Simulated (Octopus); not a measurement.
# K2S (Fm-3m) in Octopus: reference runs

Reference runs on K2S: the cell as given.

All numbers are computed with Octopus 16.4; they aren't measurements. Logs are shortened: lines on timing, memory, paths and dates and some standing lists are left out, and cuts for length are marked.

### Step 1. The structure

It takes space group Fm-3m (No. 225, cubic). The conventional cell has a = 7.414 Å, b = 7.414 Å, c = 7.414 Å, α = 90.00°, β = 90.00°, γ = 90.00°. K (site symmetry -43m) is surrounded by 4 S at 3.21 Å. Around S (site symmetry m-3m) lie 8 K at 3.21 Å.

The cell is a database's computed one.

### Step 2. Single point, PBEsol

inp

```
CalculationMode = gs
UnitsOutput = eV_Angstrom
PeriodicDimensions = 3
ExperimentalFeatures = yes
PseudopotentialSet = pseudodojo_pbesol
%LatticeParameters
 1*angstrom | 1*angstrom | 1*angstrom
%
%LatticeVectors
 0 | 3.7069394613 | 3.7069394613
 3.7069394613 | 0 | 3.7069394613
 3.7069394613 | 3.7069394613 | 0
%
%ReducedCoordinates
 "K" | 0.25 | 0.25 | 0.25
 "K" | 0.75 | 0.75 | 0.75
 "S" | 0 | 0 | 0
%
%Spacing
 0.14168660*angstrom | 0.14168660*angstrom | 0.14168660*angstrom
%
DerivativesOrder = 8
%KPointsGrid
 6 | 6 | 6
%
KPointsUseSymmetries = yes
XCFunctional = gga_x_pbe_sol + gga_c_pbe_sol
SmearingFunction = fermi_dirac
Smearing = 0.05*eV
ExtraStates = 7
Eigensolver = chebyshev_filter
ConvRelDens = 3e-7
MaximumIter = 120
```

Potentials or basis: pseudodojo_pbesol (PseudoDojo 0.4, PBEsol).

Run with:

```
$ OMP_NUM_THREADS=1 octopus > out.log
```

out.log:

```text
Running octopus

[... 13 lines left out ...]

Input: [AllElectronType = no]
Input: [PseudopotentialSet = pseudodojo_pbesol]
Reading Coordinates from ReducedCoordinates block

****************************** Species *******************************
  Species 'K'
    type             : pseudopotential
    file             : 'K.upf'
    file format      : UPF2
    valence charge   : 9.0
    atomic number    :  19
    form on file     : kleinman-bylander
    lmax             : 2
    llocal           : -1
    projectors per l : 2
    total projectors : 6
    application form : kleinman-bylander
    orbitals         :  5
    bound orbitals   :  5

  Species 'S'
    type             : pseudopotential
    file             : 'S.upf'
    file format      : UPF2
    valence charge   : 6.0
    atomic number    :  16
    form on file     : kleinman-bylander
    lmax             : 2
    llocal           : -1
    projectors per l : 2
    total projectors : 6
    application form : kleinman-bylander
    orbitals         :  4
    bound orbitals   :  4

**********************************************************************

***************************** Symmetries *****************************
Space group No.  225
International: Fm-3m
Schoenflies: Oh^5
Info: The system has    48 symmorphic symmetries that can be used.
  Index                Rotation matrix                      Fractional translations
    1 :     1   0   0     0   1   0     0   0   1      0.000000    0.000000    0.000000
    2 :    -1   0   0     0  -1   0     0   0  -1      0.000000    0.000000    0.000000
    3 :     1   0  -1     1   0   0     1  -1   0      0.000000    0.000000    0.000000
    4 :    -1   0   1    -1   0   0    -1   1   0      0.000000    0.000000    0.000000
    5 :     0   1  -1     1   0  -1     0   0  -1      0.000000    0.000000    0.000000
    6 :     0  -1   1    -1   0   1     0   0   1      0.000000    0.000000    0.000000
[... 40 lines left out ...]
   47 :     0   1  -1    -1   1   0     0   1   0      0.000000    0.000000    0.000000
   48 :     0  -1   1     1  -1   0     0  -1   0      0.000000    0.000000    0.000000
Info: The system also has     0 nonsymmorphic symmetries (not used for electrons).
**********************************************************************

Input: [CurvMethod = curv_affine]
Input: [DerivativesStencil = stencil_stargeneral]

****************************** Lattice *******************************
  Lattice Vectors [A]
    0.000000    3.706939    3.706939
    3.706939    0.000000    3.706939
    3.706939    3.706939    0.000000
  Cell volume =           101.8771 [A^3]
  Reciprocal-Lattice Vectors [A^-1]
   -0.847490    0.847490    0.847490
    0.847490   -0.847490    0.847490
    0.847490    0.847490   -0.847490
  Cell angles [degree]
    alpha =   60.000
    beta  =   60.000
    gamma =   60.000
**********************************************************************

Checking if the generated full k-point grid is symmetric

    16 k-points generated from parameters :
 ---------------------------------------------------
    n =    6    6    6

    s1  =  0.00  0.00  0.00

   index |      weight  |             coordinates              |
       1 |     0.004630 |    0.000000    0.000000    0.000000  |
       2 |     0.037037 |    0.166667    0.000000    0.000000  |
       3 |     0.027778 |    0.166667    0.166667    0.000000  |
       4 |     0.055556 |   -0.166667    0.166667    0.000000  |
       5 |     0.111111 |   -0.166667    0.166667    0.166667  |
       6 |     0.037037 |    0.333333    0.000000    0.000000  |
[... 8 lines left out ...]
      15 |     0.055556 |   -0.333333    0.500000    0.166667  |
      16 |     0.013889 |    0.500000    0.500000    0.000000  |

Input: [SmearingFunction = fermi_dirac]
Input: [SymmetrizeDensity = yes]

******************************* States *******************************
[... 74 lines left out ...]
Info: Could not find 'restart/gs' directory for restart.
[... 18 lines left out ...]
** Warning:
**   Cannot do LCAO for all states because there are not enough atomic orbitals.
**   Required: 19. Available: 14. 5 orbitals will be randomized.

Info: Unnormalized total charge =     25.452169
Info: Renormalized total charge =     24.000000
Info: Setting up Hamiltonian.
Info: Performing initial LCAO calculation with     14 orbitals.
Info: Getting Hamiltonian matrix elements.

Eigenvalues [eV]
 #st  Spin   Eigenvalue      Occupation
#k =       1, k = (  0.000000,  0.000000,  0.000000)
   1   --   -31.456738       2.000000
   2   --   -31.389682       2.000000
   3   --   -14.783638       2.000000
   4   --   -14.771437       2.000000
   5   --   -14.771437       2.000000
   6   --   -14.583977       2.000000
   7   --   -14.570492       2.000000
   8   --   -14.570492       2.000000
   9   --   -12.469281       2.000000
  10   --    -2.240054       2.000000
  11   --    -2.238273       2.000000
  12   --    -2.238273       2.000000
  13   --     1.943749       1.536083
  14   --    57.304664       0.000000
#k =       2, k = (  0.166667,  0.000000,  0.000000)
   1   --   -31.397401       2.000000
   2   --   -31.340744       2.000000
   3   --   -14.589111       2.000000
   4   --   -14.578161       2.000000
   5   --   -14.454983       2.000000
   6   --   -14.387143       2.000000
   7   --   -14.374952       2.000000
   8   --   -14.301665       2.000000
   9   --   -12.379667       2.000000
  10   --    -2.045828       2.000000
  11   --    -2.029219       2.000000
  12   --    -2.027650       2.000000
  13   --     2.416884       0.000514
  14   --    57.516424       0.000000
[... 14 further k-points ...]
Fermi energy =     2.003613 eV
Generating random wavefunctions for states       15 and above
Orthogonalizing wavefunctions.
Info: Ground-state restart information will be written to 'restart/gs'.
Info: SCF using complex wavefunctions.
Info: Starting SCF iteration.

** Warning:
**   Symmetrization discrepancy ratio (scalar) =  8.95177E-03

*********************** SCF CYCLE ITER #    1 ************************
 etot  = -2.03121038E+03 abs_ev   =  3.48E+01 rel_ev   =  1.02E-01
 ediff =        7.46E+01 abs_dens =  6.28E+00 rel_dens =  2.62E-01
Matrix vector products: 400
Converged eigenvectors: 0

#  State  KPoint  Eigenvalue [eV]  Occupation    Error
      1       1      -31.478695    2.000000   ( 3.6E-05)
      1       2      -31.473931    2.000000   ( 6.0E-05)
      1       3      -31.472742    2.000000   ( 1.0E-04)
      1       4      -31.466869    2.000000   ( 1.6E-04)
      1       5      -31.463679    2.000000   ( 1.8E-04)
      1       6      -31.461069    2.000000   ( 1.8E-04)
      1      10      -31.460796    2.000000   ( 3.1E-04)
      1       9      -31.455082    2.000000   ( 3.6E-04)
[... 23 lines left out ...]
     19      16        9.370673    0.000000   ( 1.1E-01)
     19      11        9.424901    0.000000   ( 1.3E-01)
     19       9        9.437803    0.000000   ( 1.2E-01)
     18       3        9.445094    0.000000   ( 1.3E-01)
     19       2        9.732026    0.000000   ( 1.3E-01)
     19       3       10.291257    0.000000   ( 1.2E-01)
     19      10       10.610142    0.000000   ( 1.4E-01)
     19       1       13.128180    0.000000   ( 1.5E-02)

Density of states:

--------------------------%-------------------------------------------
--------------------------%-------------------------------------------
--------------------------%-------------------------------------------
--------------------------%-------------------------------------------
--------------------------%-------------------------------------------
--------------------------%------------------%------------------------
--------------------------%------------------%------------------------
%-------------------------%------------------%------------------------
%-------------------------%---%--------------%-----------%------------
%-------------------------%---%--------------%--------%-%%%%%%%%------
                                                ^

Fermi energy =    -0.712909 eV

**********************************************************************

** Warning:
**   Symmetrization discrepancy ratio (scalar) =  1.24737E-02

*********************** SCF CYCLE ITER #    2 ************************
 etot  = -1.98180539E+03 abs_ev   =  2.90E+01 rel_ev   =  9.25E-02
 ediff =        1.82E+00 abs_dens =  1.18E+00 rel_dens =  4.92E-02
Matrix vector products: 400
Converged eigenvectors: 0
[... 187 lines left out ...]
*********************** SCF CYCLE ITER #   18 ************************
 etot  = -1.93551634E+03 abs_ev   =  5.79E-05 rel_ev   =  2.05E-07
 ediff =        4.58E-06 abs_dens =  3.53E-06 rel_dens =  1.47E-07
Matrix vector products: 400
Converged eigenvectors: 122

#  State  KPoint  Eigenvalue [eV]  Occupation    Error
      1       1      -28.821054    2.000000   ( 1.0E-08)
      1       2      -28.815213    2.000000   ( 1.3E-08)
      1       3      -28.813753    2.000000   ( 1.3E-08)
      1       4      -28.806555    2.000000   ( 1.3E-08)
      1       5      -28.802640    2.000000   ( 1.0E-08)
      1       6      -28.799456    2.000000   ( 1.3E-08)
      1      10      -28.799087    2.000000   ( 1.3E-08)
      1       9      -28.792101    2.000000   ( 1.0E-08)
[... 23 lines left out ...]
     19      16        8.270301    0.000000   ( 3.6E-02)
     19      11        8.288804    0.000000   ( 2.3E-02)
     19       5        8.317301    0.000000   ( 2.7E-02)
     19       9        8.341972    0.000000   ( 2.7E-02)
     19       8        8.386951    0.000000   ( 2.5E-02)
     19      13        8.469389    0.000000   ( 2.6E-02)
     19      14        8.475451    0.000000   ( 2.5E-02)
     19       1        8.505076    0.000000   ( 7.2E-03)

Density of states:

------------------------------%---------------------------------------
------------------------------%---------------------------------------
------------------------------%---------------------------------------
------------------------------%%--------------------------------------
%-----------------------------%%--------------------------------------
%-----------------------------%%---------------------%----------------
%-----------------------------%%---------------------%-------------%--
%-----------------------------%%----%----------------%----------%%-%--
%-----------------------------%%----%----------------%%------%--%%-%%%
%-----------------------------%%----%----------------%%-----%%-%%%%%%%
                                                        ^

Fermi energy =     1.374976 eV

**********************************************************************

Info: SCF converged in   18 iterations

** Warning:
**   Some of the states are not fully converged!

Info: Number of matrix-vector products:       7200
Info: Finished writing information to 'restart/gs'.

Octopus emitted 21 warnings.
```

Wall time 7.2 min (1 thread of Arm Neoverse V2, shared host); peak memory 0.85 GiB.

What came out:

```
Free energy            : -1935.5164 eV
Band gap on the k mesh : 2.27 eV, indirect (least direct gap 2.47 eV)
```
